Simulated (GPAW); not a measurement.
Crystal: MoP.

```
CELL_PARAMETERS angstrom
3.22300 0.00000 0.00000
-1.61150 2.79120 0.00000
0.00000 0.00000 3.19100
ATOMIC_POSITIONS crystal
Mo 0.00000 0.00000 0.00000
P 0.33333 0.66667 0.50000
```

```yaml
Program: GPAW 26.7.0
Task: relaxation of cell and atoms
Functional: BLYP
Dispersion: D3(BJ)
Potentials_or_basis: PAW data sets generated in the run's folder for this functional
Cutoff: 600 eV
Basis: pw
k_mesh: 10 × 10 × 8
Occupations: fermi-dirac, width 0.05 eV
Spin: no spin polarisation
```

At the start: pressure -3.4 GPa; volume 14.35 Å³/atom.

Task: Where does the relaxation end?

Result: Over 9 steps the energy falls by 2.2 meV/atom and the volume is 14.14 Å³/atom (-1.5 %); space group P-6m2 (No. 187, to 0.05 Å).

The path:
| step | energy change (eV) | largest force (eV/Å) | pressure (GPa) | volume (Å³) |
| --- | --- | --- | --- | --- |
| 1 | 0.0000 | 0.0000 | -3.37 | 28.71 |
| 2 | -0.0023 | 0.0000 | -2.37 | 28.58 |
| 3 | -0.0043 | 0.0000 | -0.62 | 28.36 |
| 4 | -0.0037 | 0.0000 | 1.38 | 28.12 |
| 5 | -0.0038 | 0.0000 | 1.28 | 28.13 |
| 6 | -0.0040 | 0.0000 | 1.07 | 28.15 |
| 7 | -0.0042 | 0.0000 | 0.77 | 28.19 |
| 8 | -0.0044 | 0.0000 | 0.42 | 28.23 |
| 9 | -0.0044 | 0.0000 | 0.04 | 28.28 |

Final structure:
```cif
data_structure
_symmetry_space_group_name_H-M 'P 1'
_symmetry_Int_Tables_number 1
_cell_length_a 3.2091
_cell_length_b 3.2091
_cell_length_c 3.1706
_cell_angle_alpha 90.000
_cell_angle_beta 90.000
_cell_angle_gamma 120.000
_cell_volume 28.28
loop_
_atom_site_label
_atom_site_type_symbol
_atom_site_fract_x
_atom_site_fract_y
_atom_site_fract_z
_atom_site_occupancy
Mo1 Mo 0.00000 0.00000 0.00000 1
P1 P 0.33333 0.66667 0.50000 1
```

Caveat: the real-space grid changes only in steps as the cell moves; pairwise dispersion overbinds metals, which lowers pressure and volume.

The BLYP+D3(BJ) cell relaxation behind this (2 atoms in its input) took 2.6 min (wall time) on one thread of Arm Neoverse V1. The host was shared with other jobs.
